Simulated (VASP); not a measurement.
Write an ASE script for VASP 6.6.1 that does the following.

| Quantity | Value |
| --- | --- |
| Task | density of states |
| Functional | PBE |
| Dispersion | TS-HI |
| Potentials or basis | VASP PAW PBE potentials, release 64 (Mn, S) |
| Cutoff | 500 eV |
| k mesh | 9 × 9 × 9 |
| Occupations | gaussian, width 0.05 eV |
| Spin | collinear spin, ferromagnetic start |
| Starting moments | [4.0, 0.0] μB |
| Hubbard terms | Mn d U = 4 eV |
| Further INCAR settings | ALGO = Fast; EDIFF = 1.00e-06; NBANDS = 18 |

The structure of MnS lies in POSCAR:

```
MnS
1.0
    0.0000000000      2.4734634191      2.4734634191
    2.4734634191      0.0000000000      2.4734634191
    2.4734634191      2.4734634191      0.0000000000
Mn S
1 1
Direct
    0.0000000000      0.0000000000      0.0000000000
    0.7500000000      0.7500000000      0.7500000000
```

The cell is a database's computed one.

One way to write it, as run:

run.py

```python
from ase.calculators.vasp import Vasp
from ase.dft.dos import DOS
from ase.io import read

atoms = read('POSCAR')
atoms.set_initial_magnetic_moments([4.0, 0.0])
calc = Vasp(
    directory='calc',
    xc='pbe',
    pp='PBE',
    setups='minimal',
    prec='Accurate',
    encut=500,
    ediff=1e-06,
    ismear=0,
    sigma=0.05,
    lreal=False,
    lasph=True,
    nelm=120,
    algo='Fast',
    isif=2,
    lwave=False,
    lcharg=False,
    ispin=2,
    lorbit=11,
    lmaxmix=4,
    ldautype=2,
    ldauprint=1,
    ivdw=21,
    ldau_luj={'Mn': {'L': 2, 'U': 4, 'J': 0}},
    kpts=[9, 9, 9],
    gamma=True,
    nbands=18,
)
atoms.calc = calc

print('energy (eV):', atoms.get_potential_energy())
print('free energy (eV):', atoms.get_potential_energy(force_consistent=True))
print('forces (eV/A):')
print(atoms.get_forces())
print('stress (eV/A^3, Voigt):', atoms.get_stress())
print('Fermi level (eV):', calc.get_fermi_level())
print('moment (muB):', atoms.get_magnetic_moment())
print('site moments (muB):', atoms.get_magnetic_moments())
dos = DOS(calc, width=0.05, window=(-10, 10), npts=201)
print('E - E_F (eV), DOS (1/eV)')
for e, g in zip(dos.get_energies(), dos.get_dos()):
    print(f'{e:8.3f} {g:10.4f}')
```

Potentials or basis: VASP PAW PBE potentials, release 64 (Mn, S).

Launch:

```sh
$ python run.py
```

It gave:

```
Pressure                                              : 45.7 GPa
Band gap on the k mesh                                : none (metal or under the smearing width)
Net moment                                            : 4.33 μB per cell
Site moments                                          : Mn +4.10; S -0.01 μB
Valence electrons inside the program's atomic spheres : Mn 5.99; S 3.94
Hirshfeld charges                                     : Mn +0.28; S -0.28 e
Dispersion energy per atom                            : -0.401 eV
```

Caveat: the pressure on the cell as given is tens of GPa; a cell with one magnetic atom can't hold antiferromagnetic order, which such compounds often take; pairwise dispersion overbinds metals, which lowers pressure and volume.

Run time: 71 s on 1 thread of Intel(R) Xeon(R) Platinum 8559C (Emerald Rapids), with other jobs on the host, peak memory 0.18 GiB.
